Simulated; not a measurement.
Input and command of a plane-wave DFT calculation:

```yaml
crystal:
  lattice:
    - [-2.77186439, 2.77186439, 2.77186439]
    - [2.77186439, -2.77186439, 2.77186439]
    - [2.77186439, 2.77186439, -2.77186439]
  atoms:
    - { symbol: Mn, position: [0.0, 0.0, 0.0] }
    - { symbol: Ga, position: [0.0, 0.0, 0.5] }
    - { symbol: Ga, position: [0.0, 0.5, 0.0] }
    - { symbol: Ga, position: [0.5, 0.0, 0.0] }
    - { symbol: Ga, position: [0.5, 0.5, 0.5] }
basis:
  ecutwfc: 420
kpoints:
  mp_grid: { grid: [10, 10, 10] }
hamiltonian:
  xc: pbesol
scf:
  occupations: { method: gaussian, width: 0.1 }
  lower_state_search: "off"
output:
  forces: true
  stress: true
  eigenvalues: true
relax:
  adjacent_minimum: "off"
  f_tol: 0.01
  max_steps: 60
  cell: { stress_tol: 0.05 }
```

```bash
dft run input.yaml --threads 1 --pin off --max-ram 2560MiB --backend cpu --events-out ev --progress --plain --runs-dir out
```

Processor: Intel(R) Xeon(R) Processor @ 2.50GHz (Skylake/Cascade Lake), 1 thread, on a host shared with other jobs.

Q: Estimate time, memory and problem size.

A: About 80 s on 1 thread of Intel(R) Xeon(R) Processor @ 2.50GHz (Skylake/Cascade Lake), with other jobs on the host, peak memory 0.48 GiB. It solves 41 bands at 47 k points (the mesh reduced by symmetry) with about 1601 plane waves (on the last cell), in 29 SCF iterations over 4 ionic steps.
